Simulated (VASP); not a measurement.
CdH2O2: single point with RPBE

Crystal: CdH2O2.

```xyz
5
Lattice="3.5155 0.0000 0.0000 -1.7578 3.0445 0.0000 0.0000 0.0000 4.6430" Properties=species:S:1:pos:R:3 pbc="T T T"
Cd    0.0000    0.0000    0.0000
O     0.0000    2.0297    1.1172
O     1.7578    1.0148    3.5257
H     0.0000    2.0297    2.0849
H     1.7578    1.0148    2.5581
```

The cell comes from a database or a generator and needn't be the stable form of this composition.

* Program: VASP 6.6.1
* Task: single point
* Functional: RPBE
* Potentials or basis: VASP PAW PBE potentials, release 64 (Cd, O, H)
* Cutoff: 500 eV
* k mesh: 9 × 9 × 6
* Occupations: gaussian, width 0.02 eV
* Spin: no spin polarisation

```
Pressure               : 7.6 GPa
Largest force          : 0.226 eV/Å
Band gap on the k mesh : 1.92 eV, indirect (least direct gap 2.25 eV)
```

Forces in eV/Å, atoms in the order of the input:
```
Cd   0.000  0.000  0.000
O    0.000  0.000 -0.047
O    0.000  0.000  0.047
H    0.000  0.000  0.226
H    0.000  0.000 -0.226
```

Stress tensor (GPa, compression positive):
```
7.70 0.00 0.00
0.00 7.70 0.00
0.00 0.00 7.33
```

Levels at points of the mesh, in eV from the valence-band top:
```csv
k point,band 9,band 10,band 11,band 12,band 13,band 14,band 15,band 16,band 17,band 18
"(0.00, 0.00, 0.00)",-4.25,-1.01,-1.01,-0.33,-0.33,1.92,6.50,10.30,13.17,13.17
"(0.00, 0.00, 0.50)",-4.94,-1.25,-1.25,-0.06,-0.06,4.49,4.71,11.18,11.48,13.11
```

It took 64 s on 1 thread of Intel(R) Xeon(R) Platinum 8259CL CPU @ 2.50GHz (Skylake/Cascade Lake) (shared host), peak memory 0.21 GiB.

Caveat: the PAW data sets were made with another functional, which shifts forces and pressure a little; an odd mesh through Γ misses points on the zone boundary, where band edges often lie.
